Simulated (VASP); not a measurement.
Input of a VASP 6.6.1 run:

Contents of INCAR:

```
SYSTEM = CuCl
PREC = Accurate ; ENCUT = 520
EDIFF = 1E-6 ; ISMEAR = 0
SIGMA = 0.01 ; LREAL = .False.
LASPH = .True. ; NELM = 100
ALGO = Normal ; ISIF = 2
LWAVE = .False. ; LCHARG = .False.
GGA = PE ; NBANDS = 26
```

Contents of KPOINTS:

```
regular mesh
0
Gamma
  6 6 4
  0 0 0
```

POSCAR

```
CuCl
1.0
    3.7636808745      0.0000000000      0.0000000000
   -1.8818404373      3.2594432490      0.0000000000
    0.0000000000      0.0000000000      6.2671612051
Cu Cl
2 2
Direct
    0.3333333333      0.6666666667      0.0090408164
    0.6666666667      0.3333333333      0.5090408164
    0.3333333333      0.6666666667      0.3759591836
    0.6666666667      0.3333333333      0.8759591836
```

Potentials or basis: VASP PAW PBE potentials, release 64 (Cu, Cl).

Command:

```console
$ cat potpaw_PBE.64/Cu/POTCAR potpaw_PBE.64/Cl/POTCAR > POTCAR
$ mpirun -np 1 vasp_std > vasp.out
```

Task: Predict the pressure.

Result: 2.1 GPa.

Task: Predict the band gap on the k mesh.

Result: 0.64 eV, direct.

Time and hardware: the PBE single point behind this (4 atoms in its input) took 24 s of wall time on one MPI rank of Intel Xeon 6975P-C (Granite Rapids). The host was shared, so the time is rough.
